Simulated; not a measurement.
Property card for CaTiO$_{3}$

These are results of DFT PBE, scalar-relativistic, plane waves, PAW, not measurements.

Settings: cutoff 420 eV, Γ-centred mesh 8×8×8 on the computed 5-atom cell, Gaussian smearing of 0.02 eV; no spin polarisation.

The structure is relaxed at this level of theory with its symmetry kept. Whether it is the stable form of this composition wasn't checked.

Symmetry: Pm-3m, No. 221, cubic system. Conventional cell: a = 3.882 Å, b = 3.882 Å, c = 3.882 Å, α = 90.00°, β = 90.00°, γ = 90.00°. Ca (site symmetry m-3m) has 12 O at 2.74 to 2.75 Å as nearest neighbours. Around Ti (site symmetry m-3m) lie 6 O at 1.94 Å. Around O (site symmetry 4/mmm) lie 2 Ti at 1.94 Å.

```
Volume per atom                                                   : 11.70 Å³
Formation energy from the elements' standard states (uncorrected) : -3.078 eV/atom
Kohn–Sham band gap                                                : 1.89 eV
Löwdin character of the top 1 eV of the valence band              : O 2p 96 %
Löwdin character of the lowest 1 eV of the conduction band        : Ti 3d 88 %, O 2p 9 %
Bader charges (e)                                                 : Ca (1 in the cell) 1.61, Ti (1 in the cell) 2.25, O (3 in the cell) -1.29
```

A ferromagnetic start lost its moments in a first run, so spin was left out; other magnetic orders weren't tried.

Symmetry holds off the tilts and polar distortions that many cubic perovskites undergo.

Cost: 4 timed runs behind this took 4 to 39 s of wall time each, on 1 to 4 threads (processor not recorded). For example: PBE single point, 36 s on one thread. The program was a development build.
